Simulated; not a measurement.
# Be2C: varying the input

Aim: change settings of a sound input for Be2C at random, sound and unsound, see how each run ends, and step back from each failure until it runs.

Computed with an electronic-structure code (DFT PBE, scalar-relativistic, plane waves, PAW for the reference; the trials change it, as their inputs show, unless a step's input says otherwise).

8 further runs of the same task are left out: 5 that didn't finish, 3 set aside as unsound or not needed.

## Step 1: Starting point

Symmetry: Fm-3m, No. 225, cubic system. Conventional cell: a = 4.325 Å, b = 4.325 Å, c = 4.325 Å, α = 90.00°, β = 90.00°, γ = 90.00°. Be (site symmetry -43m) has 4 C at 1.87 Å as nearest neighbours. Around C (site symmetry m-3m) lie 8 Be at 1.87 Å.

As a file:

```cif
data_structure
_symmetry_space_group_name_H-M 'Fm-3m'
_symmetry_Int_Tables_number 225
_cell_length_a 4.3245
_cell_length_b 4.3245
_cell_length_c 4.3245
_cell_angle_alpha 90.000
_cell_angle_beta 90.000
_cell_angle_gamma 90.000
_cell_volume 80.87
loop_
_atom_site_label
_atom_site_type_symbol
_atom_site_symmetry_multiplicity
_atom_site_Wyckoff_symbol
_atom_site_fract_x
_atom_site_fract_y
_atom_site_fract_z
_atom_site_occupancy
Be1 Be 8 c 0.25000 0.25000 0.75000 1
C1 C 4 a 0.00000 0.00000 0.00000 1
```

The structure comes from the Materials Project (structure only); it is used as listed.

## Step 2: The reference input

File input.yaml:

```yaml
crystal:
  lattice:
    - [0.0, 2.1622559729, 2.1622559729]
    - [2.1622559729, 0.0, 2.1622559729]
    - [2.1622559729, 2.1622559729, 0.0]
  atoms:
    - { symbol: Be, position: [0.75, 0.75, 0.75] }
    - { symbol: Be, position: [0.25, 0.25, 0.25] }
    - { symbol: C, position: [0.0, 0.0, 0.0] }
basis:
  ecutwfc: 420
kpoints:
  mp_grid: { grid: [10, 10, 10] }
hamiltonian:
  xc: pbe
scf:
  occupations: { method: gaussian, width: 0.1 }
output:
  forces: true
  stress: true
  eigenvalues: true
```

It was run beforehand and gave: -145.7241 eV/atom at zero smearing, pressure 0.55 GPa, largest force 0.000 eV/Å, gap on the mesh 1.17 eV, in 6 SCF cycles and 1.6 s.

These settings were drawn at random to show what each does; none of the numbers is a converged property of the crystal. Energies are extrapolated to zero smearing. Many trials also carry a cap on SCF cycles, which stays when other changes are undone.

## Step 3: Trial 1

input.yaml: that of step 2 with these lines changed.

```diff
@@ -10,3 +10,3 @@
 basis:
-  ecutwfc: 420
+  ecutwfc: 200
 kpoints:
@@ -16,3 +16,4 @@
 scf:
-  occupations: { method: gaussian, width: 0.1 }
+  occupations: { method: fermi_dirac, width: "300 K" }
+  max_iter: 40
 output:
```

The run is started by

```console
$ dft run input.yaml --threads 1 --pin off --max-ram 1331MiB --backend cpu --events-out ev --progress --plain --runs-dir out
```

Standard output:

```text
Warning: basis.ecutwfc = 200 eV is below the records' recommended 420 eV, and the density's cutoff is lower with it unless basis.ecutrho_ratio is high enough to keep the records' density cutoff: compare with a run at a higher cutoff
Warning: RAYON_NUM_THREADS=1 ignored (pool sized by the plan → 1); use --threads N
Engine: dft, x86_64-unknown-linux-gnu
Pseudopotentials: kind: paw
Pseudopotential: Be, paw, valence charge 2, recommended cutoff 420 eV (normal), Be.paw
Pseudopotential: C, paw, valence charge 4, recommended cutoff 420 eV (normal), C.paw
Functional definition: PBE
  parameter kappa = 0.804
  parameter beta = 0.06672455060314922
  exchange = pbe_x(kappa = kappa, mu = beta*pi^2/3)
  correlation = pbe_c(beta = beta)
Crystal: 3 atoms, lattice volume = 20.219 Å³
Basis set: ecut = 200 eV, 137 PW (Γ), exchange–correlation on 30×30×30 points (8 copies of the dense FFT grid, shifted against one another)
Bands: 8, of which v1, the nominal top of the filled ones, is band 4 counted from 1 (3 counted from 0)
Symmetry: 48 space group operations
Space group: Fm-3m (ITA 225), of the structure as read, at distance tolerance 2.7e-5 Å
k-points: 47 of 1000
Non-local potential: Be, projectors of the file, l = 0: 2, l = 1: 2, l = 2: 1
Non-local potential: C, projectors of the file, l = 0: 2, l = 1: 2, l = 2: 1
PAW form: soft (Blöchl's): semilocal exchange-correlation on the pseudo side does not see the compensation charge
PAW one-centre angular grid: Be, 110 points (default); XC on 64 Gauss nodes
PAW one-centre angular grid: C, 110 points (default); XC on 64 Gauss nodes
Initial density: superposition of atomic densities (neutral atoms: chi_scale 0, normalization atom), corrected by the library's trained network
Initial wavefunctions: pseudopotential atomic-orbital guess
Functional: x = pbe(κ = 0.804, μ = 0.2195149727645171), c = pbe(β = 0.06672455060314922)
SCF iter   1: F=—  HF=-435.781044 eV  |F-HF|=—  |Δ(HF+E_count)|=         —  Δρ=3.83e-2  dr2=1.54e-1  ethr=1.77e-3  ⟨swp⟩=5.6  Hψ=2712  notcnv=0
preconditioner: auto → none  [insulator: Δε(μ)=0.778 eV  Ē_g=13.971 eV  σ=0.026 eV  W_gap=1.00  n_scr=0 (ndim 8)  ℏωp=23.4 eV  f_vac=0.000  D(μ)=0.00/eV (n_scr^D=0)  ε∞_Penn≈3.8]
SCF iter   2: F=—  HF=-435.745439 eV  |F-HF|=—  |Δ(HF+E_count)|=   3.56e-2  Δρ=1.50e-2  dr2=1.37e-2  ethr=1.77e-3  ⟨swp⟩=2.7  Hψ=1048  notcnv=0
SCF iter   3: F=—  HF=-435.747080 eV  |F-HF|=—  |Δ(HF+E_count)|=   1.64e-3  Δρ=7.31e-3  dr2=2.41e-3  ethr=1.71e-4  ⟨swp⟩=2.0  Hψ=535  notcnv=0
SCF iter   4: F=—  HF=-435.747983 eV  |F-HF|=—  |Δ(HF+E_count)|=   9.02e-4  Δρ=2.34e-3  dr2=2.48e-4  ethr=3.01e-5  ⟨swp⟩=1.0  Hψ=376  notcnv=0
SCF iter   5: F=—  HF=-435.748091 eV  |F-HF|=—  |Δ(HF+E_count)|=   1.08e-4  Δρ=3.79e-4  dr2=6.34e-6  ethr=3.10e-6  ⟨swp⟩=1.9  Hψ=493  notcnv=0
SCF iter   6: F=—  HF=-435.747565 eV  |F-HF|=—  |Δ(HF+E_count)|=   5.26e-4  Δρ=3.09e-5  dr2=5.49e-8  ethr=1.25e-9  ⟨swp⟩=2.2  Hψ=1328  notcnv=0
SCF iter   7: F=-435.747565 eV  HF=-435.747565 eV  |F-HF|=7.02e-10  |Δ(HF+E_count)|=   2.18e-8  Δρ=2.76e-6  dr2=1.22e-9  ethr=6.86e-10  ⟨swp⟩=1.8  Hψ=1186  notcnv=0
SCF 1 converged in 7 iterations: F = -435.747565 eV  dr2 = 1.22e-9
SCF converged after 7 iterations
Free energy (F): -435.747565 eV
Harris-Foulkes:  -435.747565 eV  (|F-HF|=7.02e-10)
Internal energy: -435.747565 eV  (E = F + TS)
E sigma→0 (E₀):  -435.747565 eV
Fermi energy:    10.268343 eV
--- Per-component energies (eV) ---
  E_band       = 25.607469
  E_kinetic    = 135.875744
  E_local      = -82.036180  (includes V_loc(G=0)·N_el)
  E_nonlocal   = 31.773630
  E_hartree    = 26.241026
  E_xc         = -90.168579
  E_vxc        = -104.599536  (∫ρ·V_xc dr)
  E_paw        = -216.996141  (= ΣΔE_a)
  E_vpaw       = -7.888049  (= ΣTr[D̂ρ^β])
  E_aug_tail   = 0.000063  (compensation charges beyond the density's cutoff)
  E_ewald      = -240.437127
  E_smearing   = -0.000000  (= −TS)
  E_closure    = 0.000000  (closes the sum)
  Σ components = -435.747565   (vs F -435.747565, Δ=0.00e0)
--- Forces (eV/Å), atoms counted from 1 ---
  atom   1  Be     0.00000000    -0.00000000     0.00000000
  atom   2  Be     0.00000000    -0.00000000     0.00000000
  atom   3  C     -0.00000000    -0.00000000    -0.00000000
  max |Σ_I F_I| component: 5.55e-17 eV/Å
--- Stress (GPa, compression-positive) ---
        2.708880       0.000000      -0.000000
        0.000000       2.708880       0.000000
        0.000000      -0.000000       2.708880
  P = ⅓ Tr σ = 2.7089 GPa (27.089 kbar)
--- Band table (eV; the first three rows and the last of 47) ---
  k-point 0: bands = ["-5.5556", "9.7694", "9.7694", "9.7694", "13.8552", "13.8552", "13.8552", "16.1742"]
  k-point 1: bands = ["-5.3943", "8.4281", "9.4634", "9.4634", "14.3107", "14.3107", "14.6808", "16.6768"]
  k-point 2: bands = ["-4.9223", "5.9973", "8.8973", "8.8973", "15.0624", "15.0624", "15.4626", "17.8624"]
  k-point 46: bands = ["-1.7354", "3.5414", "3.5647", "4.1764", "14.6627", "18.0654", "18.7133", "20.7385"]
```

It took 1.3 s on 1 thread of an x86-64 CPU, shared host; peak memory 0.26 GiB.

The run converges in 7 SCF iterations on 47 irreducible k-points: energy 475 meV per atom above the reference, pressure 2.71 GPa, gap between the k-points 1.00 eV. It warns that the cutoff lies under the recommended one.

## Step 4: Trial 2

File input.yaml:

```yaml
crystal:
  lattice:
    - [0.0, 2.1622559729, 2.1622559729]
    - [2.1622559729, 0.0, 2.1622559729]
    - [2.1622559729, 2.1622559729, 0.0]
  atoms:
    - { symbol: Be, position: [0.75, 0.75, 0.75] }
    - { symbol: Be, position: [0.25, 0.25, 0.25], spin: -4.0 }
    - { symbol: C, position: [0.0, 0.0, 0.0] }
basis:
  ecutwfc: 420
  precision: f64
kpoints:
  mp_grid: { grid: [4, 4, 4], shift: [0.5, 0.5, 0] }
hamiltonian:
  xc: pbe
scf:
  occupations: { method: fermi_dirac, width: "3000 K" }
  lower_state_search: "off"
  max_iter: 80
  convergence: { dr2_threshold: "1e-4 eV" }
output:
  forces: true
  stress: true
  eigenvalues: true
  populations: true
magnetization:
  spin_polarized: true
```

The run is started by

```console
$ dft run input.yaml --threads 1 --pin off --max-ram 1331MiB --backend cpu --events-out ev --progress --plain --runs-dir out
```

Standard output (excerpt; [...] marks lines left out):

```text
Warning: crystal.symmetry: narrowed to the stabiliser of the k-point mesh — unitary ops 24 → 8; excluded 16 operations that carry a point of the 4×4×4 mesh (shift [0.5, 0.5, 0]) off the mesh (the run samples exactly the mesh kpoints.mp_grid names, as under crystal.symmetry.detect: false, [...]
Warning: scf.convergence.dr2_threshold = 1e-4 eV is looser than this run's default, which is 1e-7 eV or tighter. The error in the forces grows as the threshold's square root, so leave the key out unless less accurate forces are enough
Warning: output.stress: scf.convergence.dr2_threshold = 1e-4 eV is looser than the 3e-10 eV advised for a printed stress (1e-10 eV for each atom of the cell: 3). What an SCF threshold leaves in a stress goes as its square root, and in the free energy as the threshold itself, and one [...]
Warning: RAYON_NUM_THREADS=1 ignored (pool sized by the plan → 1); use --threads N
[...]
Pseudopotentials: kind: paw
Pseudopotential: Be, paw, valence charge 2, recommended cutoff 420 eV (normal), Be.paw
Pseudopotential: C, paw, valence charge 4, recommended cutoff 420 eV (normal), C.paw
Functional definition: PBE
[...]
Crystal: 3 atoms, lattice volume = 20.219 Å³
Basis set: ecut = 420 eV, 411 PW (Γ), exchange–correlation on 48×48×48 points (8 copies of the dense FFT grid, shifted against one another)
[...]
WARN: the starting moments were not kept: the SCF closed with an absolute magnetisation of 2.2e-7 μB, where they sum to 4 μB in size (1 site). That is at most 0.1 of that sum. Measured as dr2_m measures the in/out step, that magnetisation stands 1.0e-14 eV from none, at or under the [...]
SCF converged after 15 iterations
Magnetization: -0.0000 μB (4.0000 up, 4.0000 down)
Absolute magnetization: 0.0000 μB (∫|ρ↑−ρ↓|, with the PAW one-centre terms)
Spin contamination: 0.0000 ħ² per cell (⟨S²⟩ above its minimum at these occupations)
Per-site moments (μB) at R_I (Å): [(-2.7366224990080676e-8, 0.7724345483316152), (1.4004314267697778e-8, 0.7724345483316153), (5.531161897100159e-8, 0.7724345483316152)]
Free energy (F): -437.200361 eV
[...]
E sigma→0 (E₀):  -437.198790 eV
Entropy (-TS):   -0.003142 eV (-1.047 meV/atom)
Fermi energy:    10.464693 eV
[...]
--- Forces (eV/Å), atoms counted from 1 ---
  atom   1  Be     0.00000000     0.00000000     0.00000000
  atom   2  Be    -0.00000000    -0.00000000     0.00000000
  atom   3  C     -0.00000000     0.00000000    -0.00000000
[...]
--- Stress (GPa, compression-positive) ---
        1.224866       0.000000      -0.000000
        0.000000       1.224866       0.000000
        0.000000       0.000000      -0.803707
  P = ⅓ Tr σ = 0.5487 GPa (5.487 kbar)
--- Band table (eV; the first three rows and the last of 22) ---
  k-point 0 ↑: bands = ["-5.1072", "8.3006", "8.3006", "8.5857", "13.9851", "15.3949", "15.3949", "16.4422", "20.2645", "23.7372"]
[...]
--- Löwdin populations: 3 sites ---
  site symbol       q [e]    m [muB]
     0     Be      0.5525    -0.0000
     1     Be      0.5525    -0.0000
     2      C      6.2906     0.0000
  spilling = 0.075559 (of n_electrons = 8.000000)
```

It took 3.4 s on 1 thread of an x86-64 CPU, shared host; peak memory 0.27 GiB.

The run converges in 15 SCF iterations on 11 irreducible k-points: energy 8.85 meV per atom below the reference, pressure 0.55 GPa, gap between the k-points 2.32 eV, cell moment 0.00 μB. It warns that the SCF threshold is loose for the forces; that the starting moments were lost; that the mesh lowers the symmetry; that the typed SCF threshold is loose for the stress.

## Step 5: Trial 3

input.yaml: that of step 2 with these lines changed.

```diff
@@ -10,7 +10,8 @@
 basis:
-  ecutwfc: 420
+  ecutwfc: "9 Ha"
+  ecutrho_ratio: 12
 kpoints:
-  mp_grid: { grid: [10, 10, 10] }
+  mp_grid: { grid: [8, 2, 4] }
 hamiltonian:
-  xc: pbe
+  xc: pw92
 scf:
```

The run is started by

```console
$ dft run input.yaml --threads 1 --pin off --max-ram 1331MiB --backend cpu --events-out ev --progress --plain --runs-dir out
```

Standard output:

```text
Warning: basis.ecutwfc = 244.902476213892 eV is below the records' recommended 420 eV, and the density's cutoff is lower with it unless basis.ecutrho_ratio is high enough to keep the records' density cutoff: compare with a run at a higher cutoff
Warning: crystal.symmetry: narrowed to the stabiliser of the k-point mesh — unitary ops 48 → 4; excluded 44 operations that carry a point of the 8×2×4 mesh (shift [0, 0, 0]) off the mesh (the run samples exactly the mesh kpoints.mp_grid names, as under crystal.symmetry.detect: false, and its converged state has the mesh's symmetry, not the crystal's; ε∞, the Born charges and the force constants of a linear response (`dielectric:` by the response, `phonons.method: dfpt`) are averaged over those of the crystal's operations that the state keeps within a tolerance, where `mesh_tensors`, `unaveraged_element` or `gamma_mean_max_change_ev_ang2` stands beside them; a row that `dielectric.field_direction` solves alone is averaged likewise, with nothing beside; a Γ-centred mesh of equal divisions is mapped onto itself by every operation and keeps the whole group, as does a half-shifted one under kpoints.further_shifts: images)
Warning: RAYON_NUM_THREADS=1 ignored (pool sized by the plan → 1); use --threads N
Engine: dft, x86_64-unknown-linux-gnu
Pseudopotentials: kind: paw
Pseudopotential: Be, paw, valence charge 2, recommended cutoff 420 eV (normal), Be.paw
Pseudopotential: C, paw, valence charge 4, recommended cutoff 420 eV (normal), C.paw
Functional definition: SPW92
  exchange = slater_x
  correlation = pw_c
Crystal: 3 atoms, lattice volume = 20.219 Å³
Basis set: ecut = 244.902476213892 eV, 169 PW (Γ)
Bands: 8, of which v1, the nominal top of the filled ones, is band 4 counted from 1 (3 counted from 0)
Symmetry: 4 space group operations
k-points: 28 of 64
Non-local potential: Be, projectors of the file, l = 0: 2, l = 1: 2, l = 2: 1
Non-local potential: C, projectors of the file, l = 0: 2, l = 1: 2, l = 2: 1
PAW form: soft (Blöchl's): semilocal exchange-correlation on the pseudo side does not see the compensation charge
PAW frozen core: Be, regenerated for the run's functional, and the local potential with it (the file was generated under x = pbe(κ = 0.804, μ = 0.2195149727645171), c = pbe(β = 0.06672455060314922))
PAW frozen core: C, regenerated for the run's functional, and the local potential with it (the file was generated under x = pbe(κ = 0.804, μ = 0.2195149727645171), c = pbe(β = 0.06672455060314922))
PAW one-centre angular grid: Be, 110 points (default); XC on 64 Gauss nodes
PAW one-centre angular grid: C, 110 points (default); XC on 64 Gauss nodes
Initial density: superposition of atomic densities (neutral atoms: chi_scale 0, normalization atom), corrected by the library's trained network
Initial wavefunctions: pseudopotential atomic-orbital guess
Functional: x = slater, c = lda
SCF iter   1: F=—  HF=-419.267240 eV  |F-HF|=—  |Δ(HF+E_count)|=         —  Δρ=1.79e-2  dr2=2.27e-2  ethr=1.77e-3  ⟨swp⟩=5.1  Hψ=1599  notcnv=0
preconditioner: auto → none  [insulator: Δε(μ)=0.959 eV  Ē_g=13.682 eV  σ=0.100 eV  W_gap=1.00  n_scr=0 (ndim 8)  ℏωp=23.4 eV  f_vac=0.000  D(μ)=0.00/eV (n_scr^D=0)  ε∞_Penn≈3.9]
SCF iter   2: F=—  HF=-419.263029 eV  |F-HF|=—  |Δ(HF+E_count)|=   4.21e-3  Δρ=8.16e-3  dr2=3.83e-3  ethr=2.83e-4  ⟨swp⟩=1.2  Hψ=465  notcnv=0
SCF iter   3: F=—  HF=-419.262836 eV  |F-HF|=—  |Δ(HF+E_count)|=   1.93e-4  Δρ=2.91e-3  dr2=5.24e-4  ethr=4.78e-5  ⟨swp⟩=1.6  Hψ=262  notcnv=0
SCF iter   4: F=—  HF=-419.262787 eV  |F-HF|=—  |Δ(HF+E_count)|=   4.88e-5  Δρ=1.73e-4  dr2=1.91e-6  ethr=6.54e-6  ⟨swp⟩=2.5  Hψ=338  notcnv=0
SCF iter   5: F=—  HF=-419.262787 eV  |F-HF|=—  |Δ(HF+E_count)|=   6.53e-7  Δρ=1.46e-5  dr2=1.63e-8  ethr=2.39e-8  ⟨swp⟩=1.2  Hψ=241  notcnv=0
SCF iter   6: F=-419.262787 eV  HF=-419.262787 eV  |F-HF|=2.23e-11  |Δ(HF+E_count)|=   3.46e-9  Δρ=6.75e-7  dr2=4.81e-11  ethr=2.04e-10  ⟨swp⟩=1.8  Hψ=675  notcnv=0
SCF 1 converged in 6 iterations: F = -419.262787 eV  dr2 = 4.81e-11
SCF converged after 6 iterations
Free energy (F): -419.262787 eV
Harris-Foulkes:  -419.262787 eV  (|F-HF|=2.23e-11)
Internal energy: -419.262787 eV  (E = F + TS)
E sigma→0 (E₀):  -419.262787 eV
Fermi energy:    10.077911 eV
--- Per-component energies (eV) ---
  E_band       = 24.956190
  E_kinetic    = 137.690451
  E_local      = -87.370823  (includes V_loc(G=0)·N_el)
  E_nonlocal   = 34.114331
  E_hartree    = 27.218164
  E_xc         = -89.338926
  E_vxc        = -104.129187  (∫ρ·V_xc dr)
  E_paw        = -201.262264  (= ΣΔE_a)
  E_vpaw       = -9.784881  (= ΣTr[D̂ρ^β])
  E_aug_tail   = 0.000001  (compensation charges beyond the density's cutoff)
  E_ewald      = -240.437127
  E_core_change = 0.123407  (= ΣΔE_core)
  E_smearing   = -0.000000  (= −TS)
  E_closure    = -0.000000  (closes the sum)
  Σ components = -419.262787   (vs F -419.262787, Δ=0.00e0)
--- Forces (eV/Å), atoms counted from 1 ---
  atom   1  Be    -0.00021448    -0.01118241     0.00021448
  atom   2  Be     0.00021448     0.01118241    -0.00021448
  atom   3  C     -0.00000000     0.00000000    -0.00000000
  max |Σ_I F_I| component: 3.94e-31 eV/Å
--- Stress (GPa, compression-positive) ---
       -6.700186       0.182009       4.972181
        0.182009     -12.094720      -0.182009
        4.972181      -0.182009      -6.700186
  P = ⅓ Tr σ = -8.4984 GPa (-84.984 kbar)
--- Band table (eV; the first three rows and the last of 28) ---
  k-point 0: bands = ["-5.4901", "9.5715", "9.5755", "9.5792", "13.4485", "13.4680", "13.4717", "16.2470"]
  k-point 1: bands = ["-4.5202", "4.6640", "8.3714", "8.3781", "14.8317", "14.8604", "15.6434", "18.1489"]
  k-point 2: bands = ["-2.6344", "0.7532", "7.7229", "7.7313", "14.3510", "14.3847", "16.5429", "19.2715"]
  k-point 27: bands = ["-1.9169", "2.7350", "4.7077", "4.7083", "10.5813", "15.2510", "22.6777", "22.6996"]
```

Run time: 1.1 s. Hardware: 1 thread of an x86-64 CPU, shared host; peak memory 0.27 GiB.

The run converges in 6 SCF iterations on 28 irreducible k-points: pressure -8.50 GPa, largest force 0.011 eV/Å, gap between the k-points 1.00 eV. It warns that the cutoff lies under the recommended one; that the mesh lowers the symmetry.

## Step 6: Trial 4

input.yaml: that of step 2 with these lines changed.

```diff
@@ -10,3 +10,5 @@
 basis:
-  ecutwfc: 420
+  ecutwfc: -300
+  ecutrho_ratio: 2
+  xc_grid: 4
 kpoints:
@@ -15,4 +17,6 @@
   xc: pbe
+  pseudopotentials: { kind: nc }
 scf:
-  occupations: { method: gaussian, width: 0.1 }
+  occupations: { method: fixed }
+  max_iter: 97
 output:
@@ -21 +25,2 @@
   eigenvalues: true
+  optics: { e_range: [0, 10], sigma: 0.2 }
```

The run is started by

```console
$ dft run input.yaml --threads 1 --pin off --max-ram 1331MiB --backend cpu --events-out ev --progress --plain --runs-dir out
```

Standard output:

```text
Error: invalid value for `basis.ecutwfc`: must be finite and > 0; got -300 eV
```

Run time: 0.06 s. Hardware: 1 thread, shared host; peak memory 0.05 GiB.

The program refuses the input.

(Part 1 of 2 ends here.)
